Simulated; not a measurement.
# Ti2Pd: trial inputs

The task: vary one input for Ti2Pd at random, run each variation, and where one fails, undo its changes one group at a time.

Program: an electronic-structure code. Level of theory: DFT PBE, scalar-relativistic, plane waves, PAW for the reference; the trials change it, as their inputs show. These are calculated values, not measurements.

1 further run of the same task is left out (set aside as unsound or not needed).

## (1) The starting structure

Symmetry: I4/mmm, No. 139, tetragonal system. The conventional cell has a = 3.090 Å, b = 3.090 Å, c = 10.054 Å, α = 90.00°, β = 90.00°, γ = 90.00°. Around Ti (site symmetry 4mm) lie 4 Pd at 2.71 Å and 9 Ti at 2.84 to 3.22 Å. Pd (site symmetry 4/mmm) is surrounded by 8 Ti at 2.71 Å and 4 Pd at 3.09 Å.

As a file:

```
CELL_PARAMETERS angstrom
-1.54500 1.54500 5.02700
1.54500 -1.54500 5.02700
1.54500 1.54500 -5.02700
ATOMIC_POSITIONS crystal
Ti 0.34000 0.34000 0.00000
Ti 0.66000 0.66000 0.00000
Pd 0.00000 0.00000 0.00000
```

Source of the structure: the Crystallography Open Database. It is taken as it stands there.

## (2) The reference input

File input.yaml:

```yaml
crystal:
  lattice:
    - [-1.545, 1.545, 5.027]
    - [1.545, -1.545, 5.027]
    - [1.545, 1.545, -5.027]
  atoms:
    - { symbol: Ti, position: [0.34, 0.34, 0.0] }
    - { symbol: Ti, position: [0.66, 0.66, 0.0] }
    - { symbol: Pd, position: [0.0, 0.0, 0.0] }
basis:
  ecutwfc: 420
kpoints:
  mp_grid: { grid: [6, 6, 6] }
hamiltonian:
  xc: pbe
scf:
  occupations: { method: gaussian, width: 0.1 }
output:
  forces: true
  stress: true
  eigenvalues: true
```

Its results, from an earlier run: -3991.1640 eV/atom at zero smearing, pressure 2.70 GPa, largest force 0.652 eV/Å, no gap on the mesh, in 6 SCF cycles and 4 s.

The inputs are trials, many of them unsound on purpose. Their numbers show the effect of the settings and aren't properties of the material. Energies are extrapolated to zero smearing. Many trials also carry a cap on SCF cycles, which stays when other changes are undone.

## (3) Trial 1

input.yaml, as its differences from that of step 2:

```diff
@@ -16,3 +16,3 @@
 scf:
-  occupations: { method: gaussian, width: 0.1 }
+  occupations: { method: fermi_dirac, width: "0.02 Ry" }
 output:
```

Launch:

```bash
> dft run input.yaml --threads 1 --pin off --max-ram 1331MiB --backend cpu --events-out ev --progress --plain --runs-dir out
```

Standard output:

```text
[... 33 lines left out ...]
SCF 1 converged in 6 iterations: F = -11973.832753 eV  dr2 = 6.61e-8
SCF converged after 6 iterations
Free energy (F): -11973.832753 eV
Harris-Foulkes:  -11973.832753 eV  (|F-HF|=4.35e-8)
Internal energy: -11973.051546 eV  (E = F + TS)
E sigma→0 (E₀):  -11973.442149 eV
Entropy (-TS):   -0.781207 eV (-260.402 meV/atom)
Fermi energy:    16.189300 eV
--- Per-component energies (eV) ---
  E_band       = -474.024471
  E_kinetic    = 1060.337316
  E_local      = -3648.076359  (includes V_loc(G=0)·N_el)
  E_nonlocal   = 230.677447
  E_hartree    = 1505.507726
  E_xc         = -365.296393
  E_vxc        = -457.760584  (∫ρ·V_xc dr)
  E_paw        = -5844.497242  (= ΣΔE_a)
  E_vpaw       = -670.227435  (= ΣTr[D̂ρ^β])
  E_aug_tail   = 0.000453  (compensation charges beyond the density's cutoff)
  E_ewald      = -4911.704493
  E_smearing   = -0.781207  (= −TS)
  E_closure    = -0.000000  (closes the sum)
  Σ components = -11973.832753   (vs F -11973.832753, Δ=0.00e0)
--- Forces (eV/Å), atoms counted from 1 ---
  atom   1  Ti     0.00000000     0.00000000    -0.56681938
  atom   2  Ti    -0.00000000    -0.00000000     0.56681938
  atom   3  Pd     0.00000000     0.00000000     0.00000000
  max |Σ_I F_I| component: 3.47e-18 eV/Å
--- Stress (GPa, compression-positive) ---
        4.610692       0.000000       0.000000
        0.000000       4.610692      -0.000000
        0.000000      -0.000000       3.257267
  P = ⅓ Tr σ = 4.1596 GPa (41.596 kbar)
--- Band table (eV; the first three rows and the last of 30) ---
  k-point 0: bands = ["-69.0559", "-40.7208", "-40.6105", "-34.7704", "-34.7475", "-34.7475", "-17.1383", "-16.9068", "-16.9068", "-16.7705", "-16.7232", "-16.7232", "9.1919", "11.2763", "11.4125", "12.9736", "12.9736", "13.3558", "13.6217", "14.7672", "17.0659", "17.3133", "17.4333", "17.4333", "18.0622", "18.0622", "18.2572", "18.6706", "18.9616"]
  k-point 1: bands = ["-69.0541", "-40.6984", "-40.6129", "-34.7692", "-34.7614", "-34.7605", "-17.1224", "-16.9648", "-16.9561", "-16.8004", "-16.7562", "-16.7345", "10.1998", "11.7090", "11.8698", "12.4545", "12.5754", "12.8645", "14.6339", "15.2199", "15.9484", "16.9899", "17.2324", "17.5044", "17.5047", "17.8913", "18.2852", "18.8207", "20.8307"]
  k-point 2: bands = ["-69.0506", "-40.6521", "-40.6188", "-34.7892", "-34.7883", "-34.7651", "-17.1227", "-17.0797", "-16.9616", "-16.9129", "-16.8216", "-16.7565", "11.3324", "11.9347", "12.0841", "12.2771", "12.9504", "13.3857", "14.9662", "15.4530", "15.4807", "16.6514", "16.8807", "17.9257", "18.1463", "18.3710", "18.6456", "18.8376", "23.4567"]
  k-point 29: bands = ["-69.0559", "-40.7168", "-40.6147", "-34.7699", "-34.7475", "-34.7475", "-17.0615", "-16.9091", "-16.9091", "-16.8513", "-16.7206", "-16.7206", "10.2460", "11.1578", "11.4610", "11.6002", "12.9350", "12.9350", "13.3778", "15.4804", "16.5984", "16.6496", "16.8066", "16.8066", "17.9778", "18.8011", "19.2346", "19.2786", "19.2786"]
```

It took 6 s on 1 thread of an x86-64 CPU, shared host; peak memory 0.36 GiB.

The run converges in 6 SCF iterations on 30 irreducible k-points: energy 16.6 meV per atom above the reference, pressure 4.16 GPa, largest force 0.567 eV/Å, no gap on the mesh.

## (4) Trial 2

input.yaml, as its differences from that of step 2:

```diff
@@ -15,4 +15,7 @@
   xc: pbe
+  hubbard: { sites: [{ species: Ti, l: d }] }
 scf:
   occupations: { method: gaussian, width: 0.1 }
+  n_extra_bands: 5
+  max_iter: 86
 output:
```

Launch:

```bash
> dft run input.yaml --threads 1 --pin off --max-ram 1331MiB --backend cpu --events-out ev --progress --plain --runs-dir out
```

Standard output:

```text
Error: inconsistent input (hamiltonian.hubbard.sites[].u_eff, hamiltonian.hubbard.sites[].u, hamiltonian.hubbard.sites[].exx): hamiltonian.hubbard: each entry needs `u_eff:` (Dudarev), `u:` and optionally `j:` (Liechtenstein), or `exx:` (on-site exact exchange)
```

Wall time 0.57 s (1 thread, shared host); peak memory 0.09 GiB.

The program refuses the input.

## (5) Trial 2, with the Hubbard term set back

input.yaml, as its differences from that of step 4:

```diff
@@ -15,3 +15,2 @@
   xc: pbe
-  hubbard: { sites: [{ species: Ti, l: d }] }
 scf:
```

Launch:

```bash
> dft run input.yaml --threads 1 --pin off --max-ram 1331MiB --backend cpu --events-out ev --progress --plain --runs-dir out
```

Standard output, cut to the lines that bear on the results:

```text
[...]
SCF converged after 6 iterations
Free energy (F): -11973.499857 eV
[...]
E sigma→0 (E₀):  -11973.491888 eV
Entropy (-TS):   -0.015938 eV (-5.313 meV/atom)
Fermi energy:    16.171727 eV
[...]
--- Forces (eV/Å), atoms counted from 1 ---
  atom   1  Ti     0.00000000    -0.00000000    -0.65229694
  atom   2  Ti    -0.00000000    -0.00000000     0.65229694
  atom   3  Pd     0.00000000     0.00000000     0.00000000
[...]
--- Stress (GPa, compression-positive) ---
        3.208205       0.000000       0.000000
        0.000000       3.208205       0.000000
        0.000000       0.000000       1.678860
  P = ⅓ Tr σ = 2.6984 GPa (26.984 kbar)
--- Band table (eV; the first three rows and the last of 30) ---
  k-point 0: bands = ["-69.0978", "-40.7954", "-40.6858", "-34.8137", "-34.7853", "-34.7853", "-17.2091", "-16.9733", "-16.9733", "-16.8438", "-16.7910", "-16.7910", "9.1828", "11.2495", "11.3878", "12.9398", "12.9398", "13.3235", "13.6106", "14.7469", "17.0430", "17.2726", "17.3927", [...]
[...]
```

Run time: 5.8 s. Hardware: 1 thread of an x86-64 CPU, shared host; peak memory 0.35 GiB.

The run converges in 6 SCF iterations on 30 irreducible k-points: the reference's energy to 0.01 meV per atom, pressure 2.70 GPa, largest force 0.652 eV/Å, no gap on the mesh.

## (6) Trial 3

input.yaml, as its differences from that of step 2:

```diff
@@ -9,4 +9,5 @@
     - { symbol: Pd, position: [0.0, 0.0, 0.0] }
+total_charge: 0.5
 basis:
-  ecutwfc: 420
+  ecutwfc: 290
 kpoints:
@@ -14,5 +15,7 @@
 hamiltonian:
-  xc: pbe
+  xc: rpbe
+  pseudopotentials: { kind: nc }
 scf:
   occupations: { method: gaussian, width: 0.1 }
+  max_iter: 40
 output:
```

Launch:

```bash
> dft run input.yaml --threads 1 --pin off --max-ram 1331MiB --backend cpu --events-out ev --progress --plain --runs-dir out
```

Standard output, cut to the lines that bear on the results:

```text
Warning: basis.ecutwfc = 290 eV is below the records' recommended 1155 eV, and the density's cutoff is lower with it unless basis.ecutrho_ratio is high enough to keep the records' density cutoff: compare with a run at a higher cutoff
Warning: RAYON_NUM_THREADS=1 ignored (pool sized by the plan → 1); use --threads N
[...]
Pseudopotentials: kind: nc
Pseudopotential: Ti, nc, valence charge 12, recommended cutoff 1155 eV (normal), Ti.nc.paw
Pseudopotential: Pd, nc, valence charge 18, recommended cutoff 1115.666836 eV (normal), Pd.nc.paw
Functional definition: RPBE
[...]
Crystal: 3 atoms, lattice volume = 47.998 Å³
Basis set: ecut = 290 eV, 553 PW (Γ), FFT grids on a1+a3, a2+a3, a3, exchange–correlation on 36×36×64 points (8 copies of the dense FFT grid, shifted against one another)
Bands: 25, of which v1, the nominal top of the filled ones, is band 21 counted from 1 (20 counted from 0)
Symmetry: 16 space group operations
Space group: I4/mmm (ITA 139), of the structure as read, at distance tolerance 3.6e-5 Å
k-points: 30 of 216
[...]
SCF iter   1: F=—  HF=-6855.585185 eV  |F-HF|=—  |Δ(HF+E_count)|=         —  Δρ=5.73e-1  dr2=2.14e2  ethr=3.10e-3  ⟨swp⟩=5.3  Hψ=3452  notcnv=0
[...]
SCF iter  11: F=-6814.128903 eV  HF=-6814.128903 eV  |F-HF|=1.30e-9  |Δ(HF+E_count)|=   2.75e-8  Δρ=3.59e-6  dr2=3.72e-9  ethr=2.41e-10  ⟨swp⟩=7.6  Hψ=3681  notcnv=0
[...]
SCF converged after 11 iterations
Free energy (F): -6814.128903 eV
[...]
E sigma→0 (E₀):  -6814.122956 eV
Entropy (-TS):   -0.011894 eV (-3.965 meV/atom)
Fermi energy:    18.343519 eV
[...]
--- Forces (eV/Å), atoms counted from 1 ---
  atom   1  Ti     0.00000000     0.00000000     0.96085205
  atom   2  Ti    -0.00000000     0.00000000    -0.96085205
  atom   3  Pd     0.00000000     0.00000000     0.00000000
[...]
--- Stress (GPa, compression-positive) ---
       -5.679692       0.000000      -0.000000
        0.000000      -5.679692      -0.000000
        0.000000      -0.000000      -6.844898
  P = ⅓ Tr σ = -6.0681 GPa (-60.681 kbar)
--- Band table (eV; the first three rows and the last of 30) ---
[... band rows left out ...]
[...]
```

Run time: 4.1 s. Hardware: 1 thread of an x86-64 CPU, shared host; peak memory 0.25 GiB.

The run converges in 11 SCF iterations on 30 irreducible k-points: pressure -6.07 GPa (with the neutralising background of the charged cell), largest force 0.961 eV/Å, no gap on the mesh. It warns that the cutoff lies under the recommended one. 

## (7) Trial 4

input.yaml, as its differences from that of step 2:

```diff
@@ -2,5 +2,5 @@
   lattice:
-    - [-1.545, 1.545, 5.027]
-    - [1.545, -1.545, 5.027]
-    - [1.545, 1.545, -5.027]
+    - [-1.4031015024, 1.4031015024, 4.5653017816]
+    - [1.4031015024, -1.4031015024, 4.5653017816]
+    - [1.4031015024, 1.4031015024, -4.5653017816]
   atoms:
@@ -17,2 +17,4 @@
   occupations: { method: gaussian, width: 0.1 }
+  n_extra_bands: 30
+  max_iter: 40
 output:
```

Launch:

```bash
> dft run input.yaml --threads 1 --pin off --max-ram 1331MiB --backend cpu --events-out ev --progress --plain --runs-dir out
```

Standard output, cut to the lines that bear on the results:

```text
Warning: RAYON_NUM_THREADS=1 ignored (pool sized by the plan → 1); use --threads N
[...]
scf.n_extra_bands = 30 over 21 filled bands (N_el = 42.0): the run solves 51 bands
[...]
Pseudopotentials: kind: paw
Pseudopotential: Ti, paw, valence charge 12, recommended cutoff 420 eV (normal), Ti.paw
Pseudopotential: Pd, paw, valence charge 18, recommended cutoff 420 eV (normal), Pd.paw
Functional definition: PBE
[...]
Crystal: 3 atoms, lattice volume = 35.951 Å³
Basis set: ecut = 420 eV, 723 PW (Γ), FFT grids on a1+a3, a2+a3, a3, exchange–correlation on 40×40×72 points (8 copies of the dense FFT grid, shifted against one another)
Bands: 51, of which v1, the nominal top of the filled ones, is band 21 counted from 1 (20 counted from 0)
Symmetry: 16 space group operations
Space group: I4/mmm (ITA 139), of the structure as read, at distance tolerance 3.3e-5 Å
k-points: 30 of 216
[...]
SCF iter   1: F=—  HF=-11970.930242 eV  |F-HF|=—  |Δ(HF+E_count)|=         —  Δρ=6.53e-3  dr2=7.69e-3  ethr=1.77e-3  ⟨swp⟩=5.0  Hψ=6249  notcnv=0  defer=320
[...]
SCF iter   6: F=-11970.930746 eV  HF=-11970.930746 eV  |F-HF|=1.00e-9  |Δ(HF+E_count)|=   1.64e-8  Δρ=5.06e-6  dr2=5.85e-9  ethr=1.53e-10  ⟨swp⟩=9.8  Hψ=8386  notcnv=0
[...]
SCF converged after 6 iterations
Free energy (F): -11970.930746 eV
[...]
E sigma→0 (E₀):  -11970.924200 eV
Entropy (-TS):   -0.013090 eV (-4.363 meV/atom)
Fermi energy:    22.838845 eV
[...]
--- Forces (eV/Å), atoms counted from 1 ---
  atom   1  Ti     0.00000000    -0.00000000    -2.46407857
  atom   2  Ti     0.00000000     0.00000000     2.46407857
  atom   3  Pd    -0.00000000     0.00000000     0.00000000
[...]
--- Stress (GPa, compression-positive) ---
       85.428831      -0.000000      -0.000000
       -0.000000      85.428831      -0.000000
        0.000000       0.000000      78.102125
  P = ⅓ Tr σ = 82.9866 GPa (829.866 kbar)
--- Band table (eV; the first three rows and the last of 30) ---
[...]
```

It took 6.2 s on 1 thread of an x86-64 CPU, shared host; peak memory 0.35 GiB.

The run converges in 6 SCF iterations on 30 irreducible k-points: energy 856 meV per atom above the reference, pressure 82.99 GPa, largest force 2.464 eV/Å, no gap on the mesh.

## (8) Trial 5

input.yaml, as its differences from that of step 2:

```diff
@@ -15,2 +15,3 @@
   xc: pbe
+  hubbard: { sites: [{ species: Ti, l: d, u: 8.6, j: 0.32 }] }
 scf:
```

Launch:

```bash
> dft run input.yaml --threads 1 --pin off --max-ram 1331MiB --backend cpu --events-out ev --progress --plain --runs-dir out
```

Standard output, cut to the lines that bear on the results:

```text
Warning: RAYON_NUM_THREADS=1 ignored (pool sized by the plan → 1); use --threads N
[...]
Ti: projections on atomic orbitals take those of the free atom [Ne] 3s2 3p6 3d2 4s2, of charge +0.00 (hamiltonian.pseudopotentials.projection_atoms); the dataset's partial waves leave at most 4.1e-7 of an orbital's norm unspanned inside its sphere
Pd: projections on atomic orbitals take those of the free atom [Ar 3d10] 4s2 4p6 4d10, of charge +0.00 (hamiltonian.pseudopotentials.projection_atoms); the dataset's partial waves leave at most 1.0e-5 of an orbital's norm unspanned inside its sphere
[...]
Pseudopotentials: kind: paw
Pseudopotential: Ti, paw, valence charge 12, recommended cutoff 420 eV (normal), Ti.paw
Pseudopotential: Pd, paw, valence charge 18, recommended cutoff 420 eV (normal), Pd.paw
Functional definition: PBE
[...]
Crystal: 3 atoms, lattice volume = 47.998 Å³
[...]
SCF converged after 17 iterations
Free energy (F): -11957.722658 eV
[...]
E sigma→0 (E₀):  -11957.715080 eV
Entropy (-TS):   -0.015156 eV (-5.052 meV/atom)
Fermi energy:    17.056947 eV
[...]
--- DFT+U+J on-site energies (Liechtenstein; fll double counting; per corrected site; eV) ---
  site 0 (l=d): U=8.6000  J=0.3200  Tr N=2.7566  E_int=26.134395  E_dc=20.655643  E_U=5.478752
  site 1 (l=d): U=8.6000  J=0.3200  Tr N=2.7566  E_int=26.134395  E_dc=20.655643  E_U=5.478752
--- Forces (eV/Å), atoms counted from 1 ---
  atom   1  Ti     0.00000000     0.00000000     0.68774921
  atom   2  Ti    -0.00000000     0.00000000    -0.68774921
  atom   3  Pd     0.00000000     0.00000000     0.00000000
[...]
--- Stress (GPa, compression-positive) ---
       28.503436       0.000000       0.000000
        0.000000      28.503436      -0.000000
        0.000000      -0.000000      30.313687
  P = ⅓ Tr σ = 29.1069 GPa (291.069 kbar)
--- Band table (eV; the first three rows and the last of 30) ---
[... band rows left out ...]
[...]
Occupation matrices written to <dir>
```

Wall time 15 s (1 thread of an x86-64 CPU, shared host); peak memory 0.38 GiB.

The run converges in 17 SCF iterations on 30 irreducible k-points: pressure 29.11 GPa, largest force 0.688 eV/Å, no gap on the mesh. It warns that the count of filled bands differs between k-points. Under a U the state reached may not be the lowest.

(Part 1 of 2 ends here.)
